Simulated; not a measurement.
TiS: equation of state with PBE0

Crystal: TiS.

```xyz
2
Lattice="3.2672 0.0000 0.0000 -1.6336 2.8295 0.0000 0.0000 0.0000 3.2171" Properties=species:S:1:pos:R:3 pbc="T T T"
Ti    1.6336    0.9432    0.0000
S     0.0000    0.0000    1.6085
```

The cell comes from a database or a generator and needn't be the stable form of this composition.

* Program: an electronic-structure code
* Task: equation of state
* Functional: PBE0
* Potentials or basis: built-in PAW
* Cutoff: 420 eV
* Density cutoff: 1680 eV
* k mesh: 6 × 6 × 4
* Occupations: fermi-dirac, width 0.05 eV
* Spin: no spin polarisation

```json
{"Equilibrium volume": "14.48 Å³/atom", "Bulk modulus at fixed shape and positions": "162 GPa", "Pressure derivative of the bulk modulus": "4.4"}
```

Energy against volume, from the lowest point:
| volume (Å³/atom) | energy (meV/atom) |
| --- | --- |
| 13.978 | 9.08 |
| 14.275 | 1.19 |
| 14.572 | 0.00 |
| 14.870 | 4.77 |
| 15.167 | 14.90 |
| 15.465 | 29.82 |
| 15.762 | 49.04 |

All runs of the series together: 120 s on 2 threads of Intel(R) Xeon(R) Platinum 8488C (Sapphire Rapids), with other jobs on the host.

Caveat: the k mesh is coarse (spacing up to 0.49 Å⁻¹), so the values aren't converged, least of all with exact exchange; the cell was scaled at fixed shape and fractional positions, which overstates the stiffness of a crystal with free parameters, most of all of layers and chains; the PAW data sets were made with another functional, which shifts forces and pressure a little.
